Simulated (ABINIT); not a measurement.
Set up this calculation in ABINIT 10.8.3 (patched build), as the native input.

| Item | Value |
| --- | --- |
| Task | equation of state |
| Functional | SOGGA |
| Potentials or basis | PseudoDojo NC SR PBEsol v0.4.1 standard |
| Cutoff | 490 eV |
| k mesh | 8 × 8 × 8 |
| Occupations | fermi-dirac, width 0.05 eV |
| Spin | no spin polarisation |

Crystal: Si.

```xyz
2
Lattice="0.0000 2.7219 2.7219 2.7219 0.0000 2.7219 2.7219 2.7219 0.0000" Properties=species:S:1:pos:R:3 pbc="T T T"
Si    2.7219    2.7219    2.7219
Si    4.0828    4.0828    4.0828
```

These files were run (other wordings do the same):

run.abi

```
# Datasets: one volume each
ndtset 7
getwfk -1
scalecart1 3*0.9795861087
scalecart2 3*0.9864848297
scalecart3 3*0.9932883884
scalecart4 3*1.0000000000
scalecart5 3*1.0066227096
scalecart6 3*1.0131594038
scalecart7 3*1.0196128224

# Pseudopotentials
pp_dirpath "./"
pseudos "Si.upf"

# Structure
acell 3.8492788627 3.8492788627 3.8492788627 Angstrom
rprim
     0.0000000000     0.7071067812     0.7071067812
     0.7071067812     0.0000000000     0.7071067812
     0.7071067812     0.7071067812     0.0000000000
ntypat 1
znucl 14
natom 2
typat 1 1
xred
     0.5000000000     0.5000000000     0.5000000000
     0.7500000000     0.7500000000     0.7500000000

# Plane-wave basis
ecut 489.804952 eV

# k points
kptopt 1
ngkpt 8 8 8
nshiftk 1
shiftk 0.0 0.0 0.0

# Exchange and correlation
ixc -150130

# Bands and occupations
nband 8
occopt 3
tsmear 0.05 eV

# SCF cycle
nstep 100
tolvrs 1.0e-10

# Output
iomode 3
prtwf 1
prtden 0
prteig 0
prtebands 0
enunit 2
```

Potentials or basis: PseudoDojo NC SR PBEsol v0.4.1 standard.

Launch:

```bash
$ abinit run.abi > log 2>&1
```

Results of the run:

```json
{
  "Equilibrium volume": "19.82 Å³/atom",
  "Bulk modulus": "96 GPa",
  "Pressure derivative of the bulk modulus": "4.2"
}
```

Caveat: pressures at fixed basis lie under the slope of the energies; the potentials were made for another functional, which shifts forces and pressure.

Wall time 23 s on 1 thread of Intel(R) Xeon(R) 6975P-C (Granite Rapids), with other jobs on the host, peak memory 0.09 GiB.
